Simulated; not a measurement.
# PbSe (Clausthalite, Fm-3m): thermal expansion from first principles

Aim: the lattice, expansion, heat capacity and bulk modulus of PbSe (Clausthalite) as it warms.

What experiment has found for this phase:
- heat capacity C_P per formula unit 50 J/mol/K near room temperature (given in “The role of ionized impurity scattering on the thermoelectric performances of rock salt AgPbmSnSe2+m”, 2016, arxiv:1604.03822)

Main program and level: unnamed code; DFT PBE, scalar-relativistic, plane waves, PAW, in the first sound run; inputs show where later runs differ.

### Step 1. Starting point

It takes space group Fm-3m (No. 225, cubic). Conventional cell: a = 6.121 Å, b = 6.121 Å, c = 6.121 Å, α = 90.00°, β = 90.00°, γ = 90.00°. Nearest to Pb lie 6 Se at 3.06 Å. Nearest to Se lie 6 Pb at 3.06 Å. Farther neighbours and most contacts between anions are not listed.

### Step 2. A first coarse run

A cheap single point shows whether the cell is a metal or an insulator and how far it is from rest; that sets the k-mesh and the occupations of what follows.

Contents of input.yaml:

```yaml
crystal:
  lattice:
    - [0.0, 3.06065, 3.06065]
    - [3.06065, 0.0, 3.06065]
    - [3.06065, 3.06065, 0.0]
  atoms:
    - { symbol: Pb, position: [0.0, 0.0, 0.0] }
    - { symbol: Se, position: [0.5, 0.5, 0.5] }
kpoints:
  mp_grid: { grid: [6, 6, 6] }
hamiltonian:
  xc: pbe
scf:
  occupations: { method: gaussian, width: 0.1 }
  lower_state_search: "off"
output:
  forces: true
  stress: true
  eigenvalues: true
```

Launch:

```console
dft run input.yaml --threads 4 --pin off --max-ram 16384MiB --backend cpu --events-out ev --progress --plain --runs-dir out
```

Numbers of over 12 decimals in the logs are rounded to 6 here.

Output:

```text
Engine: dft, aarch64-unknown-linux-gnu
Pseudopotentials: kind: paw
Pseudopotential: Pb, paw, valence charge 14, recommended cutoff 420 eV (normal), Pb.paw
Pseudopotential: Se, paw, valence charge 16, recommended cutoff 420 eV (normal), Se.paw
Functional definition: PBE
  parameter kappa = 0.804
  parameter beta = 0.066725
  exchange = pbe_x(kappa = kappa, mu = beta*pi^2/3)
  correlation = pbe_c(beta = beta)
Crystal: 2 atoms, lattice volume = 57.342 Å³
Basis set: ecut = 420 eV, 1139 PW (Γ), exchange–correlation on 60×60×60 points (8 copies of the dense FFT grid, shifted against one another)
Bands: 19, of which v1, the nominal top of the filled ones, is band 15 counted from 1 (14 counted from 0)
Symmetry: 48 space group operations
Space group: Fm-3m (ITA 225), of the structure as read, at distance tolerance 3.9e-5 Å
k-points: 16 of 216
Non-local potential: Pb, projectors of the file, l = 0: 2, l = 1: 2, l = 2: 2, l = 3: 2
Non-local potential: Se, projectors of the file, l = 0: 2, l = 1: 2, l = 2: 3, l = 3: 1
PAW form: soft (Blöchl's): semilocal exchange-correlation on the pseudo side does not see the compensation charge
PAW one-centre angular grid: Pb, 590 points (default); XC on 64 Gauss nodes
PAW one-centre angular grid: Se, 590 points (default); XC on 64 Gauss nodes
Initial density: superposition of atomic densities (neutral atoms: chi_scale 0, normalization atom), corrected by the library's trained network
Initial wavefunctions: pseudopotential atomic-orbital guess
Functional: x = pbe(κ = 0.804, μ = 0.219515), c = pbe(β = 0.066725)
SCF iter   1: F=—  HF=-17376.607015 eV  |F-HF|=—  |Δ(HF+E_count)|=         —  Δρ=5.10e-4  dr2=1.39e-4  ethr=1.77e-3  ⟨swp⟩=5.9  Hψ=1460  notcnv=0
preconditioner: auto → none  [insulator: Δε(μ)=0.288 eV  Ē_g=15.328 eV  σ=0.100 eV  W_gap=0.96  n_scr=14 (ndim 8)  ℏωp=21.9 eV  f_vac=0.019  D(μ)=0.05/eV (n_scr^D=0)  ε∞_Penn≈3.0]
SCF iter   2: F=—  HF=-17376.606012 eV  |F-HF|=—  |Δ(HF+E_count)|=   1.00e-3  Δρ=3.65e-4  dr2=4.46e-5  ethr=4.63e-7  ⟨swp⟩=2.4  Hψ=682  notcnv=0
SCF iter   3: F=—  HF=-17376.606016 eV  |F-HF|=—  |Δ(HF+E_count)|=   4.21e-6  Δρ=1.94e-4  dr2=9.66e-6  ethr=1.49e-7  ⟨swp⟩=2.9  Hψ=629  notcnv=0
SCF iter   4: F=—  HF=-17376.606036 eV  |F-HF|=—  |Δ(HF+E_count)|=   1.94e-5  Δρ=4.33e-5  dr2=1.34e-6  ethr=3.22e-8  ⟨swp⟩=2.0  Hψ=545  notcnv=0
SCF iter   5: F=—  HF=-17376.606035 eV  |F-HF|=—  |Δ(HF+E_count)|=   4.32e-7  Δρ=2.92e-5  dr2=5.45e-7  ethr=4.45e-9  ⟨swp⟩=2.7  Hψ=529  notcnv=0
SCF iter   6: F=-17376.606035 eV  HF=-17376.606035 eV  |F-HF|=7.31e-8  |Δ(HF+E_count)|=   2.83e-7  Δρ=1.00e-5  dr2=5.88e-8  ethr=3.33e-10  ⟨swp⟩=3.3  Hψ=1329  notcnv=0
SCF 1 converged in 6 iterations: F = -17376.606035 eV  dr2 = 5.88e-8
  greatest PAW one-centre occupation: 1.000 electrons in one spin orbital (limit 2), on the Se atom at site 1 (counted from 0), in its partial waves of l = 2
SCF converged after 6 iterations
Free energy (F): -17376.606035 eV
Harris-Foulkes:  -17376.606035 eV  (|F-HF|=7.31e-8)
Internal energy: -17376.605771 eV  (E = F + TS)
E sigma→0 (E₀):  -17376.605903 eV
Entropy (-TS):   -0.000264 eV (-0.132 meV/atom)
Fermi energy:    9.175550 eV
--- Per-component energies (eV) ---
  E_band       = -425.185901
  E_kinetic    = 406.247851
  E_local      = -3527.443494  (includes V_loc(G=0)·N_el)
  E_nonlocal   = -245.930852
  E_hartree    = 1642.746895
  E_xc         = -325.833173
  E_vxc        = -231.549255  (∫ρ·V_xc dr)
  E_paw        = -12314.685237  (= ΣΔE_a)
  E_vpaw       = -111.990100  (= ΣTr[D̂ρ^β])
  E_aug_tail   = -0.000502  (compensation charges beyond the density's cutoff)
  E_ewald      = -3011.707258
  E_smearing   = -0.000264  (= −TS)
  E_closure    = 0.000000  (closes the sum)
  Σ components = -17376.606035   (vs F -17376.606035, Δ=0.00e0)
--- Forces (eV/Å), atoms counted from 1 ---
  atom   1  Pb    -0.00000000    -0.00000000    -0.00000000
  atom   2  Se     0.00000000    -0.00000000     0.00000000
  max |Σ_I F_I| component: 1.77e-29 eV/Å
--- Stress (GPa, compression-positive) ---
        2.378534      -0.000000       0.000000
       -0.000000       2.378534      -0.000000
        0.000000       0.000000       2.378534
  P = ⅓ Tr σ = 2.3785 GPa (23.785 kbar)
--- Band table (eV; the first three rows and the last of 16) ---
  k-point 0: bands = [... 11 lower, 2.7319, 7.1451, 7.1451, 7.1451, 13.7412, 13.7412, 13.7412, 15.5502]
  k-point 1: bands = [... 11 lower, 2.0736, 7.2179, 7.2179, 7.5984, 12.1612, 12.6902, 12.6902, 15.3519]
  k-point 2: bands = [... 11 lower, 0.8661, 7.4144, 7.4144, 8.3565, 10.3725, 11.3104, 11.3104, 16.1184]
  k-point 15: bands = [... 11 lower, 1.1594, 4.3987, 5.2498, 7.3921, 11.9837, 13.4049, 14.5160, 15.5843]
```

The job ended after 0.83 s (4 threads of Arm Neoverse V2, shared host; peak memory 0.33 GiB).

The column dr2 measures how far the density is from self-consistency, as an energy; F and HF (Harris–Foulkes) agree once it is small.

Numbers from this step:

| Item | Value |
| --- | --- |
| pressure | 2.379 GPa |
| volume per atom | 28.67 Å³/atom |
| gap on the k-mesh | 0.2876 eV |

The start is under 2.4 GPa at this level and looks like an insulator or semiconductor on this mesh.

### Step 3. Finding the static equilibrium

Phonons are second derivatives about a minimum, so cell and atoms are relaxed first, inside the symmetry of the start.

input.yaml, the sections that differ from step 2:

```yaml
kpoints:
  mp_grid: { grid: [10, 10, 10] }
scf:
  occupations: { method: gaussian, width: 0.01 }
  lower_state_search: "off"
relax:
  adjacent_minimum: "off"
  f_tol: 0.005
  max_steps: 80
  cell: { stress_tol: 0.05 }
# crystal, hamiltonian, output: as in step 2
```

Output:

```text
[...]
Crystal: 2 atoms, lattice volume = 57.342 Å³
Basis set: ecut = 420 eV, 1139 PW (Γ), exchange–correlation on 60×60×60 points (8 copies of the dense FFT grid, shifted against one another)
Bands: 19, of which v1, the nominal top of the filled ones, is band 15 counted from 1 (14 counted from 0)
Symmetry: 48 space group operations
[...]
k-points: 47 of 1000
[...]
SCF iter   1: F=—  HF=-17376.602928 eV  |F-HF|=—  |Δ(HF+E_count)|=         —  Δρ=6.12e-4  dr2=2.32e-4  ethr=1.77e-3  ⟨swp⟩=6.4  Hψ=4328  notcnv=0
[...]
SCF iter   6: F=-17376.602285 eV  HF=-17376.602285 eV  |F-HF|=8.73e-10  |Δ(HF+E_count)|=   1.19e-7  Δρ=2.03e-6  dr2=1.13e-9  ethr=3.33e-10  ⟨swp⟩=5.9  Hψ=4166  notcnv=0
SCF 1 converged in 6 iterations: F = -17376.602285 eV  dr2 = 1.13e-9
[...]
relax step   1: F+E_penalty+E_count = -17376.60228521 eV  Δ(F+E_penalty+E_count) = +0.000e0 eV  max|allowed force component| = 1.216e-30 eV/Å  Δτ_max = 0.0000 Å  P = +2.437 GPa  Ω = 57.342 Å³  (6 SCF iters, dr2 threshold 1.00e-7 eV, accepted)
Crystal: 2 atoms, lattice volume = 61.390 Å³
Basis set: ecut = 420 eV, 1243 PW (Γ), exchange–correlation on 60×60×60 points (8 copies of the dense FFT grid, shifted against one another)
[...]
iter 1 solved again at ethr=8.89e-6 eV; its pass at ethr=3.10e-3 eV (dr2=2.67e-3 eV) is discarded
[...]
SCF iter   5: F=-17376.618136 eV  HF=-17376.618135 eV  |F-HF|=1.33e-7  |Δ(HF+E_count)|=   1.69e-6  Δρ=2.37e-5  dr2=1.80e-7  ethr=6.67e-10  ⟨swp⟩=6.3  Hψ=4468  notcnv=0
SCF 2 converged in 5 iterations: F = -17376.618136 eV  dr2 = 1.80e-7
relax step   2: F+E_penalty+E_count = -17376.61813557 eV  Δ(F+E_penalty+E_count) = -1.585e-2 eV  max|allowed force component| = 7.396e-31 eV/Å  Δτ_max = 0.0000 Å  P = -0.945 GPa  Ω = 61.390 Å³  energy of the carried Pulay correction = -3.928e-4 eV  (5 SCF iters, dr2 threshold 2.00e-7 eV, accepted)
Crystal: 2 atoms, lattice volume = 60.203 Å³
[...]
SCF iter   4: F=-17376.622090 eV  HF=-17376.622090 eV  |F-HF|=1.51e-9  |Δ(HF+E_count)|=   7.52e-7  Δρ=1.47e-5  dr2=1.53e-7  ethr=6.67e-10  ⟨swp⟩=4.0  Hψ=4491  notcnv=0
SCF 3 converged in 4 iterations: F = -17376.622090 eV  dr2 = 1.53e-7
relax step   3: F+E_penalty+E_count = -17376.62209028 eV  Δ(F+E_penalty+E_count) = -3.955e-3 eV  max|allowed force component| = 9.039e-31 eV/Å  Δτ_max = 0.0000 Å  P = -0.077 GPa  Ω = 60.203 Å³  energy of the carried Pulay correction = -2.822e-4 eV  (4 SCF iters, dr2 threshold 2.00e-7 eV, accepted)
[...]
relax step   4: F+E_penalty+E_count = -17376.62212479 eV  Δ(F+E_penalty+E_count) = -3.451e-5 eV  max|allowed force component| = 1.019e-30 eV/Å  Δτ_max = 0.0000 Å  P = +0.002 GPa  Ω = 60.099 Å³  energy of the carried Pulay correction = -2.723e-4 eV  (4 SCF iters, dr2 threshold 1.50e-8 eV, accepted)
[...]
SCF iter   7: F=-17376.622397 eV  HF=-17376.622397 eV  |F-HF|=3.64e-12  |Δ(HF+E_count)|=  5.89e-10  Δρ=2.84e-8  dr2=6.03e-13  ethr=1.00e-12  ⟨swp⟩=4.4  Hψ=4161  notcnv=0
SCF 5 converged in 7 iterations: F = -17376.622397 eV  dr2 = 6.03e-13
relax step   5: F+E_penalty+E_count = -17376.62239717 eV  Δ(F+E_penalty+E_count) = -2.724e-4 eV  max|allowed force component| = 8.710e-31 eV/Å  Δτ_max = 0.0000 Å  P = +0.001 GPa  Ω = 60.099 Å³  stress off target by 1.40e-3 GPa  SCF on the basis re-selected at this cell (its energy is not comparable with the rows above)  (7 SCF iters)
basis re-selected at this cell: Δ(F+E_penalty+E_count) = -2.724e-4 eV, ΔP = -0.001 GPa vs the last step (what re-selecting the basis moved, of the pressure what is left beyond the Pulay correction that the steps carried, after the strain that the cell walked since its last selection, with what the two solves' SCF thresholds leave and, on support functions, any second-order correction that the steps lacked; it is no m [...]
SCF converged after 7 iterations
Free energy (F): -17376.622397 eV
[...]
Internal energy: -17376.622397 eV  (E = F + TS)
E sigma→0 (E₀):  -17376.622397 eV
Fermi energy:    8.467698 eV
[...]
--- Stress (GPa, compression-positive) ---
        0.001398      -0.000000      -0.000000
       -0.000000       0.001398       0.000000
       -0.000000      -0.000000       0.001398
  P = ⅓ Tr σ = 0.0014 GPa (0.014 kbar)
--- Band table (eV; the first three rows and the last of 47) ---
  k-point 0: bands = [... 11 lower, 1.9127, 6.6097, 6.6097, 6.6097, 12.8871, 12.8871, 12.8871, 14.9022]
  k-point 1: bands = [... 11 lower, 1.6937, 6.6340, 6.6340, 6.7604, 12.1783, 12.4645, 12.4645, 14.7533]
  k-point 2: bands = [... 11 lower, 1.1501, 6.7061, 6.7061, 7.1134, 11.0054, 11.6365, 11.6365, 14.7291]
  k-point 46: bands = [... 11 lower, 0.4832, 4.1577, 4.6529, 7.2354, 10.6284, 12.9104, 13.4740, 15.1535]
--- Relaxed structure (4 steps of the walk, 4 accepted, 1 SCFs on fresh bases) ---
  F+E_penalty+E_count = -17376.62239717 eV   max|allowed force component| = 8.710e-31 eV/Å   (the final SCF, on the basis selected at the relaxed cell)
  cell:  # Å, volume = 60.0992 Å³
    - [0, 3.108944, 3.108944]
    - [3.108944, 0, 3.108944]
    - [3.108944, 3.108944, 0]
  atoms:
    - { symbol: Pb, position: [0, 0, 0] }
    - { symbol: Se, position: [0.5, 0.5, 0.5] }
```

Elapsed: 3.4 s, on 4 threads; peak memory 0.4 GiB; 12 s of CPU time.

The steps of the relaxation:

| step | energy less that of the first step (eV) | largest force component (eV/Å) | pressure (GPa) | volume (Å³) |
| --- | --- | --- | --- | --- |
| 1 | 0.0000 | 0.0000 | 2.44 | 57.34 |
| 2 | -0.0159 | 0.0000 | -0.94 | 61.39 |
| 3 | -0.0198 | 0.0000 | -0.08 | 60.20 |
| 4 | -0.0198 | 0.0000 | 0.00 | 60.10 |
| 5* | -0.0201 | 0.0000 | 0.00 | 60.10 |

Relaxation steps marked * repeat the geometry before them on a plane-wave basis chosen anew for their cell, so energy and pressure can jump there.

Forces are held to the 48 operations that the run works with; a distortion that breaks them can't arise in this run.

| conventional cell, symmetrised | before | after | change |
| --- | --- | --- | --- |
| a (Å) | 6.121 | 6.218 | +1.6 % |
| b (Å) | 6.121 | 6.218 | +1.6 % |
| c (Å) | 6.121 | 6.218 | +1.6 % |
| volume (Å³/atom) | 28.67 | 30.05 | +4.8 % |

The relaxed structure:

```cif
data_structure
_symmetry_space_group_name_H-M 'P 1'
_symmetry_Int_Tables_number 1
_cell_length_a 4.3967
_cell_length_b 4.3967
_cell_length_c 4.3967
_cell_angle_alpha 60.000
_cell_angle_beta 60.000
_cell_angle_gamma 60.000
_cell_volume 60.10
loop_
_atom_site_label
_atom_site_type_symbol
_atom_site_fract_x
_atom_site_fract_y
_atom_site_fract_z
_atom_site_occupancy
Pb1 Pb 0.00000 0.00000 0.00000 1
Se2 Se 0.50000 0.50000 0.50000 1
```

Numbers from this step:

```yaml
pressure: 0.001398 GPa
gap_on_the_k_mesh: 0.4331 eV
volume_per_atom: 30.05 Å³/atom
```

The relaxation ends with a pressure of 0.00 GPa.

### Step 4. Relaxing to small residual forces and stress

The thresholds are tightened for a last relaxation ahead of the phonons, and where mesh or smearing change with them the cell follows.

Contents of input.yaml:

```yaml
crystal:
  lattice:
    - [0.0, 3.1089437897, 3.1089437897]
    - [3.1089437897, 0.0, 3.1089437897]
    - [3.1089437897, 3.1089437897, 0.0]
  atoms:
    - { symbol: Pb, position: [0.0, 0.0, 0.0] }
    - { symbol: Se, position: [0.5, 0.5, 0.5] }
kpoints:
  mp_grid: { grid: [12, 12, 12] }
hamiltonian:
  xc: pbe
scf:
  occupations: { method: fixed }
  lower_state_search: "off"
output:
  forces: true
  stress: true
  eigenvalues: true
  write_density: true
  write_potential: true
  elf: true
  volumetric_format: npy
relax:
  adjacent_minimum: "off"
  f_tol: 0.001
  max_steps: 60
  cell: { stress_tol: 0.01 }
```

Output:

```text
[...]
Crystal: 2 atoms, lattice volume = 60.099 Å³
Basis set: ecut = 420 eV, 1211 PW (Γ), exchange–correlation on 60×60×60 points (8 copies of the dense FFT grid, shifted against one another)
Bands: 19, of which v1, the nominal top of the filled ones, is band 15 counted from 1 (14 counted from 0)
Symmetry: 48 space group operations
[...]
k-points: 72 of 1728
[...]
SCF iter   1: F=—  HF=-17376.623238 eV  |F-HF|=—  |Δ(HF+E_count)|=         —  Δρ=5.95e-4  dr2=2.52e-4  ethr=1.77e-3  ⟨swp⟩=4.4  Hψ=5453  notcnv=0  defer=85
[...]
SCF iter   6: F=-17376.622265 eV  HF=-17376.622265 eV  |F-HF|=1.49e-8  |Δ(HF+E_count)|=   9.61e-8  Δρ=4.80e-6  dr2=1.01e-8  ethr=3.33e-10  ⟨swp⟩=11.4  Hψ=10902  notcnv=0
SCF 1 converged in 6 iterations: F = -17376.622265 eV  dr2 = 1.01e-8
[...]
relax step   1: F+E_penalty+E_count = -17376.62226517 eV  Δ(F+E_penalty+E_count) = +0.000e0 eV  max|allowed force component| = 1.331e-30 eV/Å  Δτ_max = 0.0000 Å  P = +0.004 GPa  Ω = 60.099 Å³  (6 SCF iters, dr2 threshold 1.00e-7 eV, accepted)
[...]
SCF iter   5: F=-17376.622265 eV  HF=-17376.622265 eV  |F-HF|=3.64e-12  |Δ(HF+E_count)|=  3.64e-12  Δρ=2.42e-8  dr2=3.77e-13  ethr=1.00e-12  ⟨swp⟩=6.9  Hψ=8671  notcnv=0
SCF 2 converged in 5 iterations: F = -17376.622265 eV  dr2 = 3.77e-13
relax step   2: F+E_penalty+E_count = -17376.62226518 eV  Δ(F+E_penalty+E_count) = -8.149e-9 eV  max|allowed force component| = 1.890e-30 eV/Å  Δτ_max = 0.0000 Å  P = +0.004 GPa  Ω = 60.099 Å³  stress off target by 3.61e-3 GPa  SCF on the basis re-selected at this cell (its energy is not comparable with the rows above)  (5 SCF iters)
[...]
SCF converged after 5 iterations
Free energy (F): -17376.622265 eV
[...]
Internal energy: -17376.622265 eV  (E = F + TS)
E sigma→0 (E₀):  -17376.622265 eV
Fermi energy:    8.251262 eV
[...]
--- Stress (GPa, compression-positive) ---
        0.003611      -0.000000       0.000000
       -0.000000       0.003611       0.000000
        0.000000      -0.000000       0.003611
  P = ⅓ Tr σ = 0.0036 GPa (0.036 kbar)
--- Band table (eV; the first three rows and the last of 72) ---
  k-point 0: bands = [... 11 lower, 1.9127, 6.6099, 6.6099, 6.6099, 12.8872, 12.8872, 12.8872, 14.9023]
  k-point 1: bands = [... 11 lower, 1.7582, 6.6267, 6.6267, 6.7167, 12.3609, 12.5809, 12.5809, 14.7867]
  k-point 2: bands = [... 11 lower, 1.3542, 6.6771, 6.6771, 6.9841, 11.3935, 11.9226, 11.9226, 14.6927]
  k-point 71: bands = [... 11 lower, 0.4386, 4.3953, 4.3953, 7.5766, 10.2056, 13.1942, 13.1942, 15.9288]
--- Relaxed structure (1 steps of the walk, 1 accepted, 1 SCFs on fresh bases) ---
[...]
cell:  # Å, volume = 60.0992 Å³
    - [0.0, 3.1089437897, 3.1089437897]
    - [3.1089437897, 0.0, 3.1089437897]
    - [3.1089437897, 3.1089437897, 0.0]
  atoms:
    - { symbol: Pb, position: [0.0, 0.0, 0.0] }
    - { symbol: Se, position: [0.5, 0.5, 0.5] }
```

Wall time 2.2 s (4 threads); peak memory 0.42 GiB.

Little changed from the start: no atom moved by 0.005 Å and no cell edge by 0.1 %.

This step gave:

```
pressure : 0.003611 GPa
```

ELF in the ac plane of the conventional cell at fractional y = 0.000, with atoms of Pb and Se within 0.2 Å of it. It is the smooth field of the valence electrons, not physical close to the nuclei.

Ten even steps from '0' (0.01) to '9' (0.78), each cell a mean:
```
02533897469953430
34433799999842453
44311589998631244
32210245665310123
65420122332101345
99841134443213689
99972344345325899
48983352014436996
27983341003436994
79973353124425997
99962245454324899
87631123333112578
43210123332100133
33211367887421133
44422699999842345
13433799789952442
01434897249963430
```
Columns run along a (6.2 Å), rows up along c (6.2 Å), edges of the conventional cell, whose origin can differ from the input's. Atoms in or near the plane, at fractional coordinates: Pb at (0.00, 0.00), Pb at (0.50, 0.50), Se at (0.50, 0.00), Se at (0.00, 0.50).

Valence density in the ac plane of the conventional cell at fractional y = 0.000, with atoms of Pb and Se within 0.2 Å of it. It is the smooth field of the valence electrons, not physical close to the nuclei.

Ten steps, logarithmic in the rise over the least value, from '_' (0 e/Å³) to '@' (32 e/Å³), each cell a mean:
```
**++--..__..::**@@%%==..____::==**
==--::______..--++==::..____..--==
::..________....::....________..::
..______________..________________
..________________________________
::..__________..::::..________....
==--..______::--====::..____..::==
%%**::..__..--++****==::____..==%%
@@##--..__..--**##**==::__..::++@@
##==::..__..::==**++--..____..--**
--::..______..::----::______....::
....__________......____________..
__________________________________
....__________......____________..
--::..______..::--::..________::--
++==::..__..::==##**--..____..--++
##++--..__..--##@@%%==::....::==**
```
Columns run along a (6.2 Å), rows up along c (6.2 Å), edges of the conventional cell, whose origin can differ from the input's. Atoms in or near the plane, at fractional coordinates: Pb at (0.00, 0.00), Pb at (0.50, 0.50), Se at (0.50, 0.00), Se at (0.00, 0.50).

Electrostatic potential energy in the ac plane of the conventional cell at fractional y = 0.000, with atoms of Pb and Se within 0.2 Å of it. With pseudopotentials it is smooth inside the atoms' cores, unlike the true potential.

Ten even steps from '_' (-32 eV) to '@' (12 eV), each cell a mean:
```
::__::##@@%%++++##**++##@@%%++__..
__..++%%@@@@##++++++**%%@@@@##::__
==**%%@@@@@@@@%%####%%@@@@@@%%##++
%%@@@@@@@@@@@@@@@@@@@@@@@@@@@@@@%%
@@@@@@@@@@@@@@@@%%%%@@@@@@@@@@@@@@
##%%@@@@@@@@%%**++++##@@@@@@@@%%##
++++##@@@@%%++..____--##@@@@%%**++
##++++%%@@##::__::..__++%%@@##++**
##**++%%@@##..__--::__++%%@@##++##
**++**@@@@%%--______..**@@@@%%++++
++**%%@@@@@@##--..::++%%@@@@@@##++
%%@@@@@@@@@@@@%%####%%@@@@@@@@@@%%
@@@@@@@@@@@@@@@@@@@@@@@@@@@@@@@@@@
##%%@@@@@@@@@@@@%%%%@@@@@@@@@@%%##
..--##@@@@@@%%**++++##@@@@@@%%++::
____--%%@@@@**++**++++%%@@@@**..__
--__..##@@%%++**####++##@@%%==__::
```
Columns run along a (6.2 Å; values clipped at the 3rd and 97th percentile), rows up along c (6.2 Å), edges of the conventional cell, whose origin can differ from the input's. Atoms in or near the plane, at fractional coordinates: Pb at (0.00, 0.00), Pb at (0.50, 0.50), Se at (0.50, 0.00), Se at (0.00, 0.50).

The residual pressure is 0.0036 GPa, small enough for phonons.

(Part 1 of 3 ends here.)

[Logs are printed without paths, hosts, clocks, repeated set-up lines and the standing remarks that a program may print on its own settings, such as how far it seeks lower states.]

[Hosts, paths, dates, database ids (printed as entryN), source tags and the programs' standing remarks are cut or masked in the printed files.]

[A step with changed settings may run another functional than the one named; its input shows which.]
